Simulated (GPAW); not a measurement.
# BP (F-43m) in GPAW: notebook, part 2 of 2

GPAW 26.7.0. The steps go on from the part before.

### 3 Equation of state, OLYP+D4

Contents of run.py:

```python
import spglib
from ase import Atoms
from ase.calculators.mixing import SumCalculator
from ase.eos import EquationOfState
from ase.io import Trajectory, read
from ase.units import GPa
from dftd4.ase import DFTD4
from gpaw import GPAW, PW, setup_paths

setup_paths.insert(0, '.')

atoms = read('BP.cif')
cell, positions, numbers = spglib.find_primitive(
    (atoms.cell[:], atoms.get_scaled_positions(), atoms.numbers), symprec=1e-4)
atoms = Atoms(numbers, cell=cell, scaled_positions=positions, pbc=True)

traj = Trajectory('eos.traj', 'w')
volumes, energies = [], []
for x in [0.94, 0.96, 0.98, 1.0, 1.02, 1.04, 1.06]:
    a = atoms.copy()
    a.set_cell(atoms.cell * x**(1 / 3), scale_atoms=True)
    calc = GPAW(mode=PW(800),
                xc='GGA_X_OPTX+GGA_C_LYP',
                kpts={'size': (10, 10, 10), 'gamma': True},
                occupations={'name': 'fermi-dirac', 'width': 0.05},
                nbands=11,
                convergence={'density': 1e-05, 'energy': 1e-05},
                eigensolver='davidson',
                maxiter=150,
                txt=f'eos-{x:.2f}.txt')
    a.calc = SumCalculator([calc, DFTD4(method='olyp')])
    energies.append(a.get_potential_energy())
    volumes.append(a.get_volume())
    p = -a.get_stress()[:3].mean() / GPa
    calc.write(f'eos-{x:.2f}.gpw')
    traj.write(a)
    print(f'{x:.2f} {volumes[-1]:10.4f} A^3 {energies[-1]:14.6f} eV {p:9.3f} GPa', flush=True)

v0, e0, B = EquationOfState(volumes, energies, eos='birchmurnaghan').fit()
print(f'V0 = {v0:.4f} A^3, E0 = {e0:.6f} eV, B0 = {B / GPa:.2f} GPa')
```

Contents of BP.cif:

```cif
data_BP
_cell_length_a 4.53800000
_cell_length_b 4.53800000
_cell_length_c 4.53800000
_cell_angle_alpha 90.00000000
_cell_angle_beta 90.00000000
_cell_angle_gamma 90.00000000
_space_group_name_H-M_alt 'F-43m'
_space_group_name_Hall 'F -4 2 3'
_space_group_IT_number 216
loop_
_space_group_symop_operation_xyz
'x,y,z'
'y,-x,-z'
'-x,-y,z'
'-y,x,-z'
'x,-y,-z'
'y,x,z'
'-x,y,-z'
'-y,-x,z'
'z,x,y'
'-z,y,-x'
'z,-x,-y'
'-z,-y,x'
'-z,x,-y'
'z,y,x'
'-z,-x,y'
'z,-y,-x'
'y,z,x'
'-x,-z,y'
'-y,z,-x'
'x,-z,-y'
'-y,-z,x'
'x,z,y'
'y,-z,-x'
'-x,z,-y'
'x,y+1/2,z+1/2'
'y,-x+1/2,-z+1/2'
'-x,-y+1/2,z+1/2'
'-y,x+1/2,-z+1/2'
'x,-y+1/2,-z+1/2'
'y,x+1/2,z+1/2'
'-x,y+1/2,-z+1/2'
'-y,-x+1/2,z+1/2'
'z,x+1/2,y+1/2'
'-z,y+1/2,-x+1/2'
'z,-x+1/2,-y+1/2'
'-z,-y+1/2,x+1/2'
'-z,x+1/2,-y+1/2'
'z,y+1/2,x+1/2'
'-z,-x+1/2,y+1/2'
'z,-y+1/2,-x+1/2'
'y,z+1/2,x+1/2'
'-x,-z+1/2,y+1/2'
'-y,z+1/2,-x+1/2'
'x,-z+1/2,-y+1/2'
'-y,-z+1/2,x+1/2'
'x,z+1/2,y+1/2'
'y,-z+1/2,-x+1/2'
'-x,z+1/2,-y+1/2'
'x+1/2,y,z+1/2'
'y+1/2,-x,-z+1/2'
'-x+1/2,-y,z+1/2'
'-y+1/2,x,-z+1/2'
'x+1/2,-y,-z+1/2'
'y+1/2,x,z+1/2'
'-x+1/2,y,-z+1/2'
'-y+1/2,-x,z+1/2'
'z+1/2,x,y+1/2'
'-z+1/2,y,-x+1/2'
'z+1/2,-x,-y+1/2'
'-z+1/2,-y,x+1/2'
'-z+1/2,x,-y+1/2'
'z+1/2,y,x+1/2'
'-z+1/2,-x,y+1/2'
'z+1/2,-y,-x+1/2'
'y+1/2,z,x+1/2'
'-x+1/2,-z,y+1/2'
'-y+1/2,z,-x+1/2'
'x+1/2,-z,-y+1/2'
'-y+1/2,-z,x+1/2'
'x+1/2,z,y+1/2'
'y+1/2,-z,-x+1/2'
'-x+1/2,z,-y+1/2'
'x+1/2,y+1/2,z'
'y+1/2,-x+1/2,-z'
'-x+1/2,-y+1/2,z'
'-y+1/2,x+1/2,-z'
'x+1/2,-y+1/2,-z'
'y+1/2,x+1/2,z'
'-x+1/2,y+1/2,-z'
'-y+1/2,-x+1/2,z'
'z+1/2,x+1/2,y'
'-z+1/2,y+1/2,-x'
'z+1/2,-x+1/2,-y'
'-z+1/2,-y+1/2,x'
'-z+1/2,x+1/2,-y'
'z+1/2,y+1/2,x'
'-z+1/2,-x+1/2,y'
'z+1/2,-y+1/2,-x'
'y+1/2,z+1/2,x'
'-x+1/2,-z+1/2,y'
'-y+1/2,z+1/2,-x'
'x+1/2,-z+1/2,-y'
'-y+1/2,-z+1/2,x'
'x+1/2,z+1/2,y'
'y+1/2,-z+1/2,-x'
'-x+1/2,z+1/2,-y'
loop_
_atom_site_label
_atom_site_type_symbol
_atom_site_symmetry_multiplicity
_atom_site_Wyckoff_symbol
_atom_site_fract_x
_atom_site_fract_y
_atom_site_fract_z
_atom_site_occupancy
P1 P 4 c 0.2500000000 0.2500000000 0.2500000000 1
B1 B 4 a 0.0000000000 0.0000000000 0.0000000000 1
```

Potentials or basis: PAW data sets generated in the run's folder for this functional, pw.

On the command line:

```
gpaw-setup -f GGA_X_OPTX+GGA_C_LYP B P
OMP_NUM_THREADS=1 python run.py
```

Standard output:

```text
__  _  _
 | _ |_)|_||  |
 |__||  | ||/\| - 26.7.0

Input parameters:
  mode=PW(ecut=800.0),
  convergence={'density': 1e-05, 'energy': 1e-05},
  eigensolver=Davidson(niter=2),
  kpts=MonkhorstPack(size=(10, 10, 10), gamma=True),
  maxiter=150,
  nbands=11,
  occupations=Occupations(name='fermi-dirac', width=0.05),
  xc=XC(name='GGA_X_OPTX+GGA_C_LYP')

Diagonalizing LCAO Hamiltonian
Converting LCAO to pw mode

           P
       B

Atoms  # Å, Bohr magnetons
|   | symbol |        x |        y |        z |    initial magnetic moments |
|---|--------|----------|----------|----------|-----------------------------|
| 0 |      P | 1.119167 | 1.119167 | 1.119167 | ( 0.0000,  0.0000,  0.0000) |
| 1 |      B | 0.000000 | 0.000000 | 0.000000 | ( 0.0000,  0.0000,  0.0000) |

Unit cell  # Å
| periodic |        x |        y |        z |  lengths |    angles |
|----------|----------|----------|----------|----------|-----------|
|      yes | 0.000000 | 2.238334 | 2.238334 | 3.165482 | 60.000000 |
|      yes | 2.238334 | 0.000000 | 2.238334 | 3.165482 | 60.000000 |
|      yes | 2.238334 | 2.238334 | 0.000000 | 3.165482 | 60.000000 |

Number of symmetries: 24
Symmetry operations  # r_c * U_cc + t_c -> r_c
|    | kind |            matrix            |
|----|------|------------------------------|
|  0 |  E   |  1, 0, 0,  0, 1, 0,  0, 0, 1 |
|  1 |  σ   |  1, 0, 0,  0, 0, 1,  0, 1, 0 |
|  2 |  σ   |  1, 0,-1,  0, 1,-1,  0, 0,-1 |
|  3 |  C3  |  1, 0,-1,  0, 0,-1,  0, 1,-1 |
|  4 |  C3  |  1,-1, 0,  0,-1, 1,  0,-1, 0 |
|  5 |  σ   |  1,-1, 0,  0,-1, 0,  0,-1, 1 |
|  6 |  σ   |  0, 1, 0,  1, 0, 0,  0, 0, 1 |
|  7 |  C3  |  0, 1, 0,  0, 0, 1,  1, 0, 0 |
|  8 |  C2  |  0, 1,-1,  1, 0,-1,  0, 0,-1 |
|  9 |  S4  |  0, 1,-1,  0, 0,-1,  1, 0,-1 |
| 10 |  C3  |  0, 0, 1,  1, 0, 0,  0, 1, 0 |
| 11 |  σ   |  0, 0, 1,  0, 1, 0,  1, 0, 0 |
| 12 |  S4  |  0, 0,-1,  1, 0,-1,  0, 1,-1 |
| 13 |  C3  |  0, 0,-1,  0, 1,-1,  1, 0,-1 |
| 14 |  S4  |  0,-1, 1,  1,-1, 0,  0,-1, 0 |
| 15 |  C2  |  0,-1, 1,  0,-1, 0,  1,-1, 0 |
| 16 |  C3  |  0,-1, 0,  1,-1, 0,  0,-1, 1 |
| 17 |  S4  |  0,-1, 0,  0,-1, 1,  1,-1, 0 |
| 18 |  S4  | -1, 1, 0, -1, 0, 1, -1, 0, 0 |
| 19 |  C3  | -1, 1, 0, -1, 0, 0, -1, 0, 1 |
| 20 |  C3  | -1, 0, 1, -1, 1, 0, -1, 0, 0 |
| 21 |  S4  | -1, 0, 1, -1, 0, 0, -1, 1, 0 |
| 22 |  σ   | -1, 0, 0, -1, 1, 0, -1, 0, 1 |
| 23 |  C2  | -1, 0, 0, -1, 0, 1, -1, 1, 0 |

BZ-sampling:
  Number of BZ points: 1000
  Number of IBZ points: 47

  Monkhorst-Pack size: [10, 10, 10]
[... 73 lines left out ...]
      type: gauss
      rc: 0.20  # [Å]
      lmax: 2
    cutoffs:
      filter: 1.14  # [Å]
      core: 1.38  # [Å]
    projectors
    | kind |    occ | energy [eV] | rcut [Å] |
    |------|--------|-------------|----------|
    |   2s |  2.000 |      -9.414 |    0.635 |
    |   2p |  1.000 |      -3.456 |    0.635 |
    |    s |        |      17.797 |    0.635 |
    |    p |        |      23.755 |    0.635 |
    |    d |        |       0.000 |    0.635 |

    Using partial waves for B as LCAO basis

Reference energy: -9978.157023  # eV

eigensolver:
  Davidson
  Converge bands: occupied
  niter=2

density mixing:
  MSR1-Mixer
  Pratt-step length: 0.05
  Maximum mixing coefficient: 0.75
  Old densities: 10
  SVD Regularization: 0.005
  Good broyden scale: 1.0
  Trust region scale: 1.0
  Backstep threshold: 4.0
  History deletion threshold: 6.0
  Fourier metric: weight=20.0, sigma=0.015

occupation numbers:
  Fermi-Dirac:
    width: 0.0500  # eV

poisson solver:
  ecut: 6400.0  # eV

xc functional:
  name: GGA_X_OPTX+GGA_C_LYP with 2 nearest neighbor stencil

convergence criteria:
- Maximum integral of absolute [dens]ity change: 1e-05 electrons / valence electron
- Maximum [total energy] change in last 3 cyles: 1e-05 eV / valence electron
- Maximum integral of absolute [eigenst]ate change: 4e-08 eV^2 / valence electron
maximum number of iterations: 150

SCF iterations
|iter     | |      energy | eigst |  dens |
|---------|-|-------------|-------|-------|
|iter:   1| |  -12.374176 | +0.12 |       |
|iter:   2| |  -12.269722 | -1.90 | -0.71 |
|iter:   3| |  -11.796068 | -1.51 | -0.74 |
|iter:   4| |  -11.798423 | -2.83 | -1.54 |
|iter:   5| |  -11.799657 | -3.87 | -2.08 |
|iter:   6| |  -11.799769 | -4.99 | -2.75 |
|iter:   7| |  -11.799777 | -6.33 | -3.49 |
|iter:   8| |  -11.799779c| -7.04 | -3.89 |
|iter:   9| |  -11.799779c| -8.75c| -4.93 |
|iter:  10| |  -11.799779c| -9.56c| -5.34c|

Converged in 10 steps
Energy contributions relative to reference atoms: (reference = -9978.157023)

Energy contributions:
  Kinetic:          17.272208
  Coulomb:         -14.639965
  Zero:             -0.026911
  External:          0.000000
  Xc:              -14.405111
  Entropy:          -0.000000
  Spinorbit:         0.000000
  ----------------------------
  Free energy:     -11.799779
  Extrapolated:    -11.799779

dipole moment: (-10.510985, -10.510985, -10.510985)  # |e|*Ang

Fermi level: 9.474
Eigenvalues  # (at kpt = [0.000, 0.000, 0.000])
| band index |      eig [eV] | occ [0-2] |
|------------|---------------|-----------|
|          0 |        -6.996 |     2.000 |
|          1 |         8.866 |     2.000 |
|          2 |         8.866 |     2.000 |
|          3 |         8.866 |     2.000 |
|          4 |        12.325 |     0.000 |
|          5 |        12.325 |     0.000 |
|          6 |        12.325 |     0.000 |
|          7 |        16.951 |     0.000 |
|          8 |        20.963 |     0.000 |
|          9 |        21.082 |     0.000 |
|         10 |        21.104 |     0.000 |

Gap: 1.258 eV
Transition (v -> c):
  (s=0, k=0, n=3, [0.00, 0.00, 0.00]) -> (s=0, k=24, n=4, [0.40, 0.40, 0.00])
Direct/indirect transitions are different
Direct gap: 3.459 eV
Transition at: (s=0, k=0, n=3, [0.00, 0.00, 0.00])

Stress tensor  # eV/Ang^3
|         x |         y |         z |
|-----------|-----------|-----------|
| -0.050242 | -0.000000 | -0.000000 |
| -0.000000 | -0.050242 |  0.000000 |
| -0.000000 |  0.000000 | -0.050242 |

# Writing to eos-0.96.gpw (mode='')
```

Hardware: 1 thread of Intel Xeon Platinum 8375C at 2.90GHz (Ice Lake), shared host.

Results:

- Equilibrium volume: 10.66 Å³/atom (rough: see the caveat)
- Bulk modulus: 195 GPa (rough)

Energy against volume, from the lowest point:
```csv
volume (Å³/atom),energy (meV/atom)
10.981,0.00
11.214,10.51
11.448,25.80
11.682,45.36
11.915,68.73
12.149,95.52
12.383,125.35
```

Caveat: the minimum lies near or beyond the end of the volumes run.

### 4 Equation of state, PBE+D3(BJ)

Contents of run.py:

```python
from ase import Atoms
from ase.calculators.mixing import SumCalculator
from ase.eos import EquationOfState
from ase.io import Trajectory
from ase.units import GPa
from dftd3.ase import DFTD3
from gpaw import GPAW, PW

atoms = Atoms(['P', 'B'],
              cell=[[0.0, 2.269, 2.269],
                    [2.269, 0.0, 2.269],
                    [2.269, 2.269, 0.0]],
              scaled_positions=[[0.75, 0.75, 0.75],
                                [0.0, 0.0, 0.0]],
              pbc=True)

traj = Trajectory('eos.traj', 'w')
volumes, energies = [], []
for x in [0.94, 0.96, 0.98, 1.0, 1.02, 1.04, 1.06]:
    a = atoms.copy()
    a.set_cell(atoms.cell * x**(1 / 3), scale_atoms=True)
    calc = GPAW(mode=PW(800),
                xc='PBE',
                kpts={'size': (10, 10, 10), 'gamma': True},
                occupations={'name': 'fermi-dirac', 'width': 0.05},
                nbands=11,
                convergence={'density': 1e-05, 'energy': 1e-05},
                maxiter=150,
                txt=f'eos-{x:.2f}.txt')
    a.calc = SumCalculator([calc, DFTD3(method='pbe', damping='d3bj')])
    energies.append(a.get_potential_energy())
    volumes.append(a.get_volume())
    p = -a.get_stress()[:3].mean() / GPa
    calc.write(f'eos-{x:.2f}.gpw')
    traj.write(a)
    print(f'{x:.2f} {volumes[-1]:10.4f} A^3 {energies[-1]:14.6f} eV {p:9.3f} GPa', flush=True)

v0, e0, B = EquationOfState(volumes, energies, eos='birchmurnaghan').fit()
print(f'V0 = {v0:.4f} A^3, E0 = {e0:.6f} eV, B0 = {B / GPa:.2f} GPa')
```

Potentials or basis: GPAW PAW data sets (gpaw-data 1.2.1), pw.

On the command line:

```
OMP_NUM_THREADS=1 python run.py
```

It converged, with:

| Quantity | Value |
| --- | --- |
| Equilibrium volume | 11.48 Å³/atom |
| Bulk modulus | 170 GPa |
| Pressure derivative of the bulk modulus | 3.8 |

Energy against volume, from the lowest point:
```tsv
volume (Å³/atom)	energy (meV/atom)
10.981	12.15
11.214	3.26
11.448	0.00
11.682	1.88
11.915	8.40
12.149	19.13
12.383	33.68
```

### 5 Equation of state, revTPSS

Contents of run.py:

```python
from ase.eos import EquationOfState
from ase.io import Trajectory, read
from ase.units import GPa
from gpaw import GPAW, PW

atoms = read('BP.xyz')

traj = Trajectory('eos.traj', 'w')
volumes, energies = [], []
for x in [0.94, 0.96, 0.98, 1.0, 1.02, 1.04, 1.06]:
    a = atoms.copy()
    a.set_cell(atoms.cell * x**(1 / 3), scale_atoms=True)
    calc = GPAW(mode=PW(800),
                xc='MGGA_X_REVTPSS+MGGA_C_REVTPSS',
                kpts={'size': (10, 10, 10), 'gamma': True},
                occupations={'name': 'fermi-dirac', 'width': 0.05},
                nbands=11,
                convergence={'density': 1e-05, 'energy': 1e-05},
                eigensolver='davidson',
                maxiter=150,
                txt=f'eos-{x:.2f}.txt')
    a.calc = calc
    energies.append(a.get_potential_energy(force_consistent=True))
    volumes.append(a.get_volume())
    p = -a.get_stress()[:3].mean() / GPa
    calc.write(f'eos-{x:.2f}.gpw')
    traj.write(a)
    print(f'{x:.2f} {volumes[-1]:10.4f} A^3 {energies[-1]:14.6f} eV {p:9.3f} GPa', flush=True)

v0, e0, B = EquationOfState(volumes, energies, eos='birchmurnaghan').fit()
print(f'V0 = {v0:.4f} A^3, E0 = {e0:.6f} eV, B0 = {B / GPa:.2f} GPa')
```

Contents of BP.xyz:

```xyz
2
Lattice="0.0000000000 2.2690000000 2.2690000000 2.2690000000 0.0000000000 2.2690000000 2.2690000000 2.2690000000 0.0000000000" Properties=species:S:1:pos:R:3 pbc="T T T"
P      3.4035000000      3.4035000000      3.4035000000
B      0.0000000000      0.0000000000      0.0000000000
```

On the command line:

```
OMP_NUM_THREADS=1 python run.py
```

It converged, with:

| Property | Result |
| --- | --- |
| Equilibrium volume | 11.66 Å³/atom (rough: see the caveat) |
| Bulk modulus | 165 GPa (rough) |

Energy against volume, from the lowest point:
```
volume (Å³/atom)  energy (meV/atom)
          10.981              22.42
          11.214               9.32
          11.448               2.03
          11.682               0.00
          11.915               2.78
          12.149               9.88
          12.383              20.92
```

Caveat: the PAW data sets were made with another functional, which shifts forces and pressure a little.

### 6 The runs side by side

| level | potentials or basis | eigensolver | V0 of scaled cells (Å³/atom) | B0 (GPa) |
| --- | --- | --- | --- | --- |
| LDA | the program's PAW data sets (release 1.2.1) made for this functional, pw | - | 11.34 | 176 |
| OLYP+D4 | PAW data sets generated in the run's folder for this functional, pw | davidson | - | - |
| PBE+D3(BJ) | GPAW PAW data sets (gpaw-data 1.2.1), pw | - | 11.48 | 170 |
| revTPSS | GPAW PAW data sets (gpaw-data 1.2.1), pw | davidson | - | - |

Alike in all rows: task equation of state; no spin polarisation; cell as given; k mesh 10 × 10 × 10; cutoff (eV) 800; smearing fermi-dirac 0.05 eV.

Caveats: the minimum lies near or beyond the end of the volumes run (some runs); the PAW data sets were made with another functional, which shifts forces and pressure a little (some runs).

Absolute energies hang on the potentials; compare differences alone.

### 7 Comparison with measurements

Step 2. A measured bulk modulus of BP is 179 GPa (300 K; “Equation of state of single-crystal cubic boron phosphide”, 2014, arxiv:1407.1677); the calculated 176 GPa misses it by -1.7 %. 3 values of this kind are on record (173 to 179 GPa); this one was drawn at random among those near their median, those with a stated uncertainty first. The fit is for a static lattice scaled at fixed shape and fixed fractional positions.

Step 4. A measured bulk modulus of BP is 179 GPa (300 K; “Equation of state of single-crystal cubic boron phosphide”, 2014, arxiv:1407.1677); the calculated 170 GPa misses it by -4.8 %. 3 values of this kind are on record (173 to 179 GPa); this one was drawn at random among those near their median, those with a stated uncertainty first. The fit is for a static lattice scaled at fixed shape and fixed fractional positions.
